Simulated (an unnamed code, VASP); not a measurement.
## Two plane-wave programs on CaH2O2 (Portlandite)

INCAR

```
PREC     = Accurate       # precision mode
ENCUT    = 520            # plane-wave cutoff, eV
EDIFF    = 1E-7           # SCF threshold, eV
ISMEAR   = -1             # smearing method
SIGMA    = 0.05           # smearing width, eV
LREAL    = F              # projectors in reciprocal space
LASPH    = T              # aspherical terms in the spheres
NELM     = 60             # most SCF steps
ALGO     = Normal         # electronic algorithm
ISIF     = 2              # what is computed and relaxed
LWAVE    = F              # write WAVECAR
LCHARG   = T              # write CHGCAR
GGA      = PE             # functional
LELF     = T              # ELF
LVHAR    = T            
NBANDS   = 20             # bands
```

Contents of KPOINTS:

```
Automatic mesh
0
Gamma
  9 9 6
```

Contents of POSCAR:

```
CaH2O2
1.0
    3.5890000000      0.0000000000      0.0000000000
   -1.7945000000      3.1081651742      0.0000000000
    0.0000000000      0.0000000000      4.9110000000
Ca O H
1 2 2
Direct
   -0.0076040000     -0.0188220000     -0.0125680000
    0.6618140000      0.3181170000      0.2375710000
    0.3323990000      0.6553250000      0.7699090000
    0.6575450000      0.3266260000      0.4222850000
    0.3257550000      0.6626840000      0.5679300000
```

Contents of input.yaml:

```yaml
crystal:
  lattice:
    - [3.589, 0.0, 0.0]
    - [-1.7945, 3.1081651742, 0.0]
    - [0.0, 0.0, 4.911]
  atoms:
    - { symbol: Ca, position: [-0.007604, -0.018822, -0.012568] }
    - { symbol: O, position: [0.661814, 0.318117, 0.237571] }
    - { symbol: O, position: [0.332399, 0.655325, 0.769909] }
    - { symbol: H, position: [0.657545, 0.326626, 0.422285] }
    - { symbol: H, position: [0.325755, 0.662684, 0.56793] }
hamiltonian:
  xc: pbe
  pseudopotentials: { kind: paw }
kpoints:
  mp_grid: { grid: [9, 9, 6] }
scf:
  occupations: { method: fermi_dirac, width: 0.05 }
output:
  forces: true
  stress: true
  eigenvalues: true
  write_density: true
  write_potential: true
  elf: true
  volumetric_format: npy
```

Change from the starting cell: atoms moved at random, drawn with an rms of 0.05 Å.

Alike in both runs: task single point; functional PBE; k mesh 9 × 9 × 6; occupations fermi-dirac, width 0.05 eV; no spin polarisation.

```csv
,VASP,unnamed code
version,VASP 6.6.1,unnamed code
potentials or method,"VASP PAW PBE potentials, release 64 (Ca_sv, O, H)",unnamed-code PAW
plane-wave cutoff (eV),520,420
valence electrons in the cell,24,24
```

|  | VASP | unnamed code | unnamed code less VASP |
| --- | --- | --- | --- |
| gap on the k mesh at the Fermi level (eV) | 4.21 | 4.24 | +0.025 |
| least direct gap on the mesh (eV) | 4.21 | 4.24 | +0.025 |
| pressure (GPa) | 4.2 | 3.7 | -0.49 |
| largest component of the traceless stress (GPa) | 4.84 | 4.15 | -0.683 |
| rms of the force components (eV/Å) | 1.519 | 1.426 | -0.0933 |

Atom by atom the forces differ by 0.107 eV/Å (rms over components). The functional is the same, so the differences come from potentials, cutoffs and numerics.

Caveats: an odd mesh through Γ misses points on the zone boundary, where band edges often lie (VASP); odd divisions of the mesh miss points on the zone boundary, where band edges often lie, so the gap on the mesh can be too wide (unnamed code); the pressure holds a Pulay correction of +0.6 GPa for the finite cutoff (unnamed code).

Time and hardware:

|  | VASP | unnamed code |
| --- | --- | --- |
| wall time | not given | 13 s |
| run on | 1 core | 2 threads |
| processor | AMD EPYC 9R45 (Zen 5) | Intel Xeon at 2.7 GHz |
| launch command | `mpirun -np 1 vasp_std > vasp.out` | `dft run input.yaml --threads 2 --pin off --max-ram 5120MiB --backend cpu --events-out ev --progress --plain --runs-dir out` |

Each time is that of a single run on a host shared with other jobs, which can slow it. A run may also have computed things that aren't shown. The unnamed code was a development build. These times show the scale of the cost.
